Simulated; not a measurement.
AgI: what symmetry allows forces and stress to be

```xyz
4
Lattice="4.3381 0.0000 0.0000 0.0000 4.3381 0.0000 0.0000 0.0000 6.6467" Properties=species:S:1:pos:R:3 pbc="T T T"
Ag    0.0000    0.0000    0.0000
Ag    2.1691    2.1691    0.0000
I     0.0000    2.1691    4.6496
I     2.1691    0.0000    1.9971
```

Computed with an electronic-structure code, DFT PBEsol, scalar-relativistic, plane waves, PAW.

Plane waves to 420 eV, a k mesh through Γ of 6×6×4 on the computed 4-atom cell and Gaussian smearing (0.02 eV); no spin polarisation.

This distorted cell has space group P4/nmm, with 16 operations.

Problem. Without a calculation: in which directions can each atom feel a force?

Solution. A force must be left unchanged by every operation that keeps its atom in place, so it lies in the space that those operations leave fixed. Atoms that the group maps onto each other feel forces of one size.
```
atom site symmetry operations at the site equivalent to atom allowed force (Cartesian)
 Ag1           -4m2                       8                   1                       none
 Ag2           -4m2                       8                   1                       none
  I3            4mm                       8                   3   along (0.00, 0.00, 1.00)
  I4            4mm                       8                   3   along (0.00, 0.00, 1.00)
```

That leaves 1 independent force component of 12. A relaxation in this cell that keeps the symmetry moves the atoms in these directions alone.

Problem. And the stress tensor?

Solution. It must be invariant under the point group, which leaves 2 independent components: yz, xz, xy vanish; xx = yy.

Problem. Do the computed values obey this?

Solution. Yes. Forces (eV/Å):
```
Ag1  0.000  0.000  0.000
Ag2  0.000  0.000  0.000
I3   0.000  0.000  0.752
I4   0.000  0.000 -0.752
```

Stress (GPa, compression positive, xx yy zz yz xz xy): -2.16 -2.16 -3.52 0.00 0.00 0.00. The program imposes the same operations on density, forces and stress, so this confirms the analysis and is no independent test of the calculation.

 The cell holds layers, and where no dispersion correction was added their binding is poorly described.

This form isn't the usual stable structure of the compound.

Timing: the PBEsol single point behind this (4 atoms in its input) took 26 s of wall time on one thread (processor not recorded). Launch command: `dft run input.yaml --threads 1 --pin off --max-ram 1331MiB --backend cpu --events-out ev --progress --plain --runs-dir out`. The program was a development build.
